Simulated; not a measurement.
# Si (I4/mmm): reference runs

How does Si come out in PBE? The cell is run as given and disturbed, then over a range of volumes.

All numbers are computed with an electronic-structure code; they aren't measurements. Logs are shortened: lines on timing, memory, paths and dates and some standing lists are left out, and cuts for length are marked.

## Step 1: The structure

The structure is tetragonal, space group I4/mmm (No. 139). The conventional cell has a = 6.651 Å, b = 6.651 Å, c = 3.845 Å, α = 90.00°, β = 90.00°, γ = 90.00°. Around Si (site symmetry m2m) lie 4 Si at 2.34 to 2.38 Å.

This isn't the form of Si at room conditions, which is diamond.

## Step 2: Single point, PBE

File input.yaml:

```yaml
crystal:
  lattice:
    - [-3.32544429, 3.32544429, 1.92238566]
    - [3.32544429, -3.32544429, 1.92238566]
    - [3.32544429, 3.32544429, -1.92238566]
  atoms:
    - { symbol: Si, position: [0.82119894, 0.17880106, 0.0] }
    - { symbol: Si, position: [0.17880106, 0.82119894, 0.0] }
    - { symbol: Si, position: [0.82119894, 0.82119894, 0.64239788] }
    - { symbol: Si, position: [0.17880106, 0.17880106, 0.35760212] }
hamiltonian:
  xc: pbe
  pseudopotentials: { kind: paw }
kpoints:
  mp_grid: { grid: [8, 8, 8] }
scf:
  occupations: { method: fermi_dirac, width: 0.05 }
output:
  forces: true
  stress: true
  eigenvalues: true
```

Potentials or basis: built-in PAW.

The run is started by

```console
$ dft run input.yaml --threads 2 --pin off --max-ram 5120MiB --backend cpu --events-out ev --progress --plain --runs-dir out
```

Log:

```text
Warning: RAYON_NUM_THREADS=2 ignored (pool sized by the plan → 2); use --threads N
Engine: dft, aarch64-unknown-linux-gnu
Pseudopotentials: kind: paw
Pseudopotential: Si, paw, valence charge 4, recommended cutoff 420 eV (normal), Si.paw
Functional definition: PBE
  parameter kappa = 0.804
  parameter beta = 0.06672455060314922
  exchange = pbe_x(kappa = kappa, mu = beta*pi^2/3)
  correlation = pbe_c(beta = beta)
Crystal: 4 atoms, lattice volume = 85.035 Å³
Basis set: ecut = 420 eV, 1655 PW (Γ), exchange–correlation on 72×72×72 points (8 copies of the dense FFT grid, shifted against one another)
Bands: 12, of which v1, the nominal top of the filled ones, is band 8 counted from 1 (7 counted from 0)
Symmetry: 16 space group operations
Space group: I4/mmm (ITA 139), of the structure as read, at distance tolerance 4.4e-5 Å
k-points: 59 of 512
Non-local potential: Si, projectors of the file, l = 0: 2, l = 1: 2, l = 2: 2
PAW form: soft (Blöchl's): semilocal exchange-correlation on the pseudo side does not see the compensation charge
PAW one-centre angular grid: Si, 110 points (default); XC on 64 Gauss nodes
Initial density: superposition of atomic densities (neutral atoms: chi_scale 0, normalization atom), corrected by the library's trained network
Initial wavefunctions: pseudopotential atomic-orbital guess
Functional: x = pbe(κ = 0.804, μ = 0.2195149727645171), c = pbe(β = 0.06672455060314922)
SCF iter   1: F=—  HF=-2542.830032 eV  |F-HF|=—  |Δ(HF+E_count)|=         —  Δρ=1.55e-3  dr2=3.72e-3  ethr=1.77e-3  ⟨swp⟩=6.1  Hψ=5137  notcnv=0
preconditioner: auto → none  [insulator: Δε(μ)=0.256 eV  Ē_g=7.749 eV  σ=0.050 eV  W_gap=0.86  n_scr=16 (ndim 8)  ℏωp=16.1 eV  f_vac=0.000  D(μ)=0.03/eV (n_scr^D=0)  ε∞_Penn≈5.3]
SCF iter   2: F=—  HF=-2542.830085 eV  |F-HF|=—  |Δ(HF+E_count)|=   5.37e-5  Δρ=7.01e-4  dr2=4.06e-4  ethr=2.33e-5  ⟨swp⟩=2.1  Hψ=1618  notcnv=0
SCF iter   3: F=—  HF=-2542.830233 eV  |F-HF|=—  |Δ(HF+E_count)|=   1.48e-4  Δρ=2.93e-4  dr2=5.86e-5  ethr=2.54e-6  ⟨swp⟩=2.5  Hψ=1215  notcnv=0
SCF iter   4: F=—  HF=-2542.830328 eV  |F-HF|=—  |Δ(HF+E_count)|=   9.47e-5  Δρ=4.91e-5  dr2=1.55e-6  ethr=3.66e-7  ⟨swp⟩=2.2  Hψ=1157  notcnv=0
iter 5 did not close the SCF: its close was put off for the readings that it lacked (scf_convergence_deferred on its scf_iter line)
SCF iter   5: F=-2542.830332 eV  HF=-2542.830332 eV  |F-HF|=2.97e-8  |Δ(HF+E_count)|=   4.30e-6  Δρ=4.17e-6  dr2=2.04e-8  ethr=9.70e-9  ⟨swp⟩=2.0  Hψ=1182  notcnv=0
SCF iter   6: F=-2542.830332 eV  HF=-2542.830332 eV  |F-HF|=8.56e-10  |Δ(HF+E_count)|=   4.02e-8  Δρ=6.76e-7  dr2=2.84e-10  ethr=1.28e-10  ⟨swp⟩=2.4  Hψ=2783  notcnv=0
SCF 1 converged in 6 iterations: F = -2542.830332 eV  dr2 = 2.84e-10
SCF converged after 6 iterations
Free energy (F): -2542.830332 eV
Harris-Foulkes:  -2542.830332 eV  (|F-HF|=8.56e-10)
Internal energy: -2542.830050 eV  (E = F + TS)
E sigma→0 (E₀):  -2542.830191 eV
Entropy (-TS):   -0.000283 eV (-0.071 meV/atom)
Fermi energy:    5.954933 eV
--- Per-component energies (eV) ---
  E_band       = 9.901553
  E_kinetic    = 160.964952
  E_local      = -138.708959  (includes V_loc(G=0)·N_el)
  E_nonlocal   = 103.907484
  E_hartree    = 40.042652
  E_xc         = -220.436694
  E_vxc        = -186.508132  (∫ρ·V_xc dr)
  E_paw        = -2051.068169  (= ΣΔE_a)
  E_vpaw       = -9.839136  (= ΣTr[D̂ρ^β])
  E_aug_tail   = 0.000025  (compensation charges beyond the density's cutoff)
  E_ewald      = -437.531341
  E_smearing   = -0.000283  (= −TS)
  E_closure    = 0.000000  (closes the sum)
  Σ components = -2542.830332   (vs F -2542.830332, Δ=0.00e0)
--- Forces (eV/Å), atoms counted from 1 ---
  atom   1  Si    -0.00585269     0.00585269     0.00000000
  atom   2  Si     0.00585269    -0.00585269     0.00000000
  atom   3  Si     0.00585269     0.00585269     0.00000000
  atom   4  Si    -0.00585269    -0.00585269     0.00000000
  max |Σ_I F_I| component: 1.04e-17 eV/Å
--- Stress (GPa, compression-positive) ---
        1.374411      -0.000000       0.000000
       -0.000000       1.374411       0.000000
        0.000000       0.000000       1.363311
  P = ⅓ Tr σ = 1.3707 GPa (13.707 kbar)
--- Band table (eV; the first three rows and the last of 59) ---
  k-point 0: bands = ["-6.2198", "-2.0000", "0.2596", "0.2596", "2.0743", "4.3354", "4.3354", "5.2692", "7.2518", "7.4209", "7.4209", "8.1349"]
  k-point 1: bands = ["-6.1340", "-2.3494", "0.2825", "0.3267", "2.5030", "4.2387", "4.3153", "4.7715", "7.0245", "7.5216", "7.9340", "8.0276"]
  k-point 2: bands = ["-5.8827", "-3.0942", "0.3634", "0.5133", "3.3368", "3.9482", "4.0433", "4.2683", "6.6588", "7.8161", "7.9037", "8.2318"]
  k-point 58: bands = ["-4.0213", "-4.0213", "-3.3203", "0.8338", "2.8898", "5.5995", "5.8297", "5.8297", "6.2163", "9.0356", "9.3070", "9.8428"]
```

It took 1.9 s on 2 threads of Arm Neoverse V1, shared host; peak memory 0.35 GiB.

Results:

```
Free energy            : -2542.8303 eV
Pressure               : 1.4 GPa
Largest force          : 0.008 eV/Å
Band gap on the k mesh : 0.26 eV, indirect (least direct gap 0.39 eV)
```

Forces on the atoms (eV/Å):
```
Si  -0.006  0.006  0.000
Si   0.006 -0.006  0.000
Si   0.006  0.006  0.000
Si  -0.006 -0.006  0.000
```

Levels at points of the mesh, in eV from the valence-band top:
| k point | band 4 | band 5 | band 6 | band 7 | band 8 | band 9 | band 10 | band 11 | band 12 |
| --- | --- | --- | --- | --- | --- | --- | --- | --- | --- |
| (0.00, 0.00, 0.00) | -5.57 | -3.76 | -1.49 | -1.49 | -0.56 | 1.42 | 1.59 | 1.59 | 2.31 |
| (0.00, 0.00, -0.50) | -4.94 | -2.84 | -2.01 | -1.88 | -1.63 | 1.63 | 1.91 | 1.97 | 3.98 |
| (0.00, -0.50, 0.00) | -6.14 | -4.34 | -3.48 | -2.38 | -1.43 | 0.85 | 2.38 | 3.04 | 3.49 |
| (-0.50, -0.50, -0.50) | -5.00 | -2.94 | -0.23 | 0.00 | 0.00 | 0.39 | 3.21 | 3.48 | 4.01 |

## Step 3: Single point, PBE (atoms moved at random, drawn with an rms of 0.05 Å)

File input.yaml:

```yaml
crystal:
  lattice:
    - [-3.32544429, 3.32544429, 1.92238566]
    - [3.32544429, -3.32544429, 1.92238566]
    - [3.32544429, 3.32544429, -1.92238566]
  atoms:
    - { symbol: Si, position: [0.81903, 0.173803, 0.002409] }
    - { symbol: Si, position: [0.156219, 0.814171, -0.004246] }
    - { symbol: Si, position: [0.831496, 0.830584, 0.65557] }
    - { symbol: Si, position: [0.18395, 0.190393, 0.356093] }
hamiltonian:
  xc: pbe
  pseudopotentials: { kind: paw }
kpoints:
  mp_grid: { grid: [8, 8, 8] }
scf:
  occupations: { method: fermi_dirac, width: 0.05 }
output:
  forces: true
  stress: true
  eigenvalues: true
  write_density: true
  write_potential: true
  elf: true
  volumetric_format: npy
```

Potentials or basis: built-in PAW.

The run is started by

```console
$ dft run input.yaml --threads 2 --pin off --max-ram 5120MiB --backend cpu --events-out ev --progress --plain --runs-dir out
```

Run time: 20 s. Hardware: 2 threads of Arm Neoverse V1, shared host; peak memory 0.59 GiB.

The run converged. Its results:

- Free energy: -2542.7065 eV
- Pressure: 2.2 GPa
- Largest force: 1.610 eV/Å
- Band gap on the k mesh: none (metal or under the smearing width)

Forces in eV/Å, atoms in the order of the input:
```
Si   0.699 -0.759 -0.250
Si  -0.501  1.495  0.324
Si  -0.604 -1.406  0.201
Si   0.407  0.670 -0.274
```

Stress tensor (GPa, compression positive):
```
 2.12  0.12  0.59
 0.12  5.56 -0.16
 0.59 -0.16 -1.18
```

Levels at points of the mesh, in eV from the Fermi level:
```csv
k point,band 4,band 5,band 6,band 7,band 8,band 9,band 10,band 11,band 12
"(0.00, 0.00, 0.00)",-5.63,-4.09,-1.32,-1.22,-0.84,1.04,1.70,1.74,2.45
"(0.00, 0.00, -0.50)",-5.20,-2.93,-1.96,-1.79,-1.38,1.66,1.80,2.13,3.79
"(0.00, -0.50, 0.00)",-5.82,-4.40,-3.69,-2.50,-1.38,0.98,2.38,2.59,3.13
"(0.00, -0.50, -0.50)",-5.92,-4.39,-3.57,-2.50,-1.53,0.93,2.31,2.82,3.20
"(-0.50, 0.00, 0.00)",-5.95,-4.41,-3.58,-2.50,-1.51,0.93,2.32,2.85,3.19
"(-0.50, 0.00, -0.50)",-6.02,-4.46,-3.79,-2.45,-1.31,0.87,2.48,2.76,3.11
"(-0.50, -0.50, 0.00)",-5.21,-2.91,-1.92,-1.77,-1.44,1.70,1.81,2.08,3.79
"(-0.50, -0.50, -0.50)",-4.99,-2.86,-0.34,-0.10,0.11,0.52,3.17,3.74,4.15
```

## Step 4: Single point, PBE, 19.98 Å³/atom (volume scaled by 0.94)

File input.yaml:

```yaml
crystal:
  lattice:
    - [-3.2575590318, 3.2575590318, 1.8831422881]
    - [3.2575590318, -3.2575590318, 1.8831422881]
    - [3.2575590318, 3.2575590318, -1.8831422881]
  atoms:
    - { symbol: Si, position: [0.82119894, 0.17880106, 0.0] }
    - { symbol: Si, position: [0.17880106, 0.82119894, 0.0] }
    - { symbol: Si, position: [0.82119894, 0.82119894, 0.64239788] }
    - { symbol: Si, position: [0.17880106, 0.17880106, 0.35760212] }
hamiltonian:
  xc: pbe
  pseudopotentials: { kind: paw }
kpoints:
  mp_grid: { grid: [8, 8, 8] }
scf:
  occupations: { method: fermi_dirac, width: 0.05 }
output:
  forces: true
  stress: true
  eigenvalues: true
```

The run is started by

```console
$ dft run input.yaml --threads 2 --pin off --max-ram 5120MiB --backend cpu --events-out ev --progress --plain --runs-dir out
```

Run time: 1.8 s. Hardware: 2 threads of Arm Neoverse V1, shared host; peak memory 0.35 GiB.

The run converged. Its results:

* Free energy: -2542.6934 eV
* Pressure: 7.5 GPa
* Largest force: 0.086 eV/Å
* Band gap on the k mesh: 0.12 eV, indirect (least direct gap 0.31 eV)

## Step 5: Single point, PBE, 20.41 Å³/atom (volume scaled by 0.96)

Changes to input.yaml since step 4:

```diff
@@ -2,5 +2,5 @@
   lattice:
-    - [-3.2575590318, 3.2575590318, 1.8831422881]
-    - [3.2575590318, -3.2575590318, 1.8831422881]
-    - [3.2575590318, 3.2575590318, -1.8831422881]
+    - [-3.2805003442, 3.2805003442, 1.8964042905]
+    - [3.2805003442, -3.2805003442, 1.8964042905]
+    - [3.2805003442, 3.2805003442, -1.8964042905]
   atoms:
```

The run is started by

```console
$ dft run input.yaml --threads 2 --pin off --max-ram 5120MiB --backend cpu --events-out ev --progress --plain --runs-dir out
```

Wall time 2.4 s (2 threads of Arm Neoverse V1, shared host); peak memory 0.36 GiB.

The run converged. Its results:

| Item | Value |
| --- | --- |
| Free energy | -2542.7612 eV |
| Pressure | 5.3 GPa |
| Largest force | 0.053 eV/Å |
| Band gap on the k mesh | 0.19 eV, indirect (least direct gap 0.34 eV) |

## Step 6: Single point, PBE, 20.83 Å³/atom (volume scaled by 0.98)

Changes to input.yaml since step 5:

```diff
@@ -2,5 +2,5 @@
   lattice:
-    - [-3.2805003442, 3.2805003442, 1.8964042905]
-    - [3.2805003442, -3.2805003442, 1.8964042905]
-    - [3.2805003442, 3.2805003442, -1.8964042905]
+    - [-3.3031251995, 3.3031251995, 1.9094833541]
+    - [3.3031251995, -3.3031251995, 1.9094833541]
+    - [3.3031251995, 3.3031251995, -1.9094833541]
   atoms:
```

Potentials or basis: built-in PAW.

The run is started by

```console
$ dft run input.yaml --threads 2 --pin off --max-ram 5120MiB --backend cpu --events-out ev --progress --plain --runs-dir out
```

Wall time 1.9 s (2 threads of Arm Neoverse V1, shared host); peak memory 0.35 GiB.

It converged, with:

```
Free energy            : -2542.8061 eV
Pressure               : 3.2 GPa
Largest force          : 0.021 eV/Å
Band gap on the k mesh : 0.26 eV, indirect (least direct gap 0.36 eV)
```

## Step 7: Single point, PBE, 21.26 Å³/atom

Changes to input.yaml since step 6:

```diff
@@ -2,5 +2,5 @@
   lattice:
-    - [-3.3031251995, 3.3031251995, 1.9094833541]
-    - [3.3031251995, -3.3031251995, 1.9094833541]
-    - [3.3031251995, 3.3031251995, -1.9094833541]
+    - [-3.32544429, 3.32544429, 1.92238566]
+    - [3.32544429, -3.32544429, 1.92238566]
+    - [3.32544429, 3.32544429, -1.92238566]
   atoms:
```

The run is started by

```console
$ dft run input.yaml --threads 2 --pin off --max-ram 5120MiB --backend cpu --events-out ev --progress --plain --runs-dir out
```

It took 2 s on 2 threads of Arm Neoverse V1, shared host; peak memory 0.35 GiB.

The run converged. Its results:

```yaml
Free_energy: -2542.8303 eV
Pressure: 1.4 GPa
Largest_force: 0.008 eV/Å
Band_gap_on_the_k_mesh: 0.26 eV, indirect (least direct gap 0.39 eV)
```

## Step 8: Single point, PBE, 21.68 Å³/atom (volume scaled by 1.02)

Changes to input.yaml since step 7:

```diff
@@ -2,5 +2,5 @@
   lattice:
-    - [-3.32544429, 3.32544429, 1.92238566]
-    - [3.32544429, -3.32544429, 1.92238566]
-    - [3.32544429, 3.32544429, -1.92238566]
+    - [-3.3474677417, 3.3474677417, 1.9351170619]
+    - [3.3474677417, -3.3474677417, 1.9351170619]
+    - [3.3474677417, 3.3474677417, -1.9351170619]
   atoms:
```

The run is started by

```console
$ dft run input.yaml --threads 2 --pin off --max-ram 5120MiB --backend cpu --events-out ev --progress --plain --runs-dir out
```

It took 2 s on 2 threads of Arm Neoverse V1, shared host; peak memory 0.36 GiB.

Results (log left out):

```
Free energy            : -2542.8359 eV
Pressure               : -0.3 GPa
Largest force          : 0.036 eV/Å
Band gap on the k mesh : 0.26 eV, indirect (least direct gap 0.41 eV)
```

## Step 9: Single point, PBE, 22.11 Å³/atom (volume scaled by 1.04)

Changes to input.yaml since step 8:

```diff
@@ -2,5 +2,5 @@
   lattice:
-    - [-3.3474677417, 3.3474677417, 1.9351170619]
-    - [3.3474677417, -3.3474677417, 1.9351170619]
-    - [3.3474677417, 3.3474677417, -1.9351170619]
+    - [-3.3692051543, 3.3692051543, 1.9476831092]
+    - [3.3692051543, -3.3692051543, 1.9476831092]
+    - [3.3692051543, 3.3692051543, -1.9476831092]
   atoms:
```

Potentials or basis: built-in PAW.

The run is started by

```console
$ dft run input.yaml --threads 2 --pin off --max-ram 5120MiB --backend cpu --events-out ev --progress --plain --runs-dir out
```

It took 2 s on 2 threads of Arm Neoverse V1, shared host; peak memory 0.36 GiB.

The run converged. Its results:

* Free energy: -2542.8246 eV
* Pressure: -1.8 GPa
* Largest force: 0.062 eV/Å
* Band gap on the k mesh: 0.26 eV, indirect (least direct gap 0.43 eV)

## Step 10: Single point, PBE, 22.53 Å³/atom (volume scaled by 1.06)

Changes to input.yaml since step 9:

```diff
@@ -2,5 +2,5 @@
   lattice:
-    - [-3.3692051543, 3.3692051543, 1.9476831092]
-    - [3.3692051543, -3.3692051543, 1.9476831092]
-    - [3.3692051543, 3.3692051543, -1.9476831092]
+    - [-3.3906656383, 3.3906656383, 1.9600890686]
+    - [3.3906656383, -3.3906656383, 1.9600890686]
+    - [3.3906656383, 3.3906656383, -1.9600890686]
   atoms:
```

The run is started by

```console
$ dft run input.yaml --threads 2 --pin off --max-ram 5120MiB --backend cpu --events-out ev --progress --plain --runs-dir out
```

It took 2.2 s on 2 threads of Arm Neoverse V1, shared host; peak memory 0.36 GiB.

It converged, with:

```yaml
Free_energy: -2542.7982 eV
Pressure: -3.2 GPa
Largest_force: 0.086 eV/Å
Band_gap_on_the_k_mesh: 0.26 eV, indirect (least direct gap 0.44 eV)
```

## Step 11: Equation of state, PBE

This step only gathers the single runs of the series.

What came out:

| Item | Value |
| --- | --- |
| Equilibrium volume | 21.61 Å³/atom |
| Bulk modulus at fixed shape and positions | 82 GPa |
| Pressure derivative of the bulk modulus | 4.2 |

Energy against volume, from the lowest point:
```tsv
volume (Å³/atom)	energy (meV/atom)
19.983	35.62
20.409	18.66
20.834	7.44
21.259	1.39
21.684	0.00
22.109	2.82
22.534	9.42
```

Caveat: the cell was scaled at fixed shape and fractional positions, which overstates the stiffness of a crystal with free parameters, most of all of layers and chains.

## Step 12: Overview

| task | cell | gap on the mesh (eV) | pressure (GPa) | largest force (eV/Å) |
| --- | --- | --- | --- | --- |
| single point | as given | 0.26 | 1.4 | 0.01 |
| single point | atoms moved at random, drawn with an rms of 0.05 Å | none | 2.2 | 1.61 |
| equation of state | as given | - | - | - |

Alike in all rows: level PBE; potentials or basis built-in PAW; no spin polarisation; k mesh 8 × 8 × 8; cutoff (eV) 420; smearing fermi-dirac 0.05 eV.

Caveats: the cell was scaled at fixed shape and fractional positions, which overstates the stiffness of a crystal with free parameters, most of all of layers and chains (some runs).

Total energies depend on the potentials used, so only differences within one code and one set of settings carry meaning.
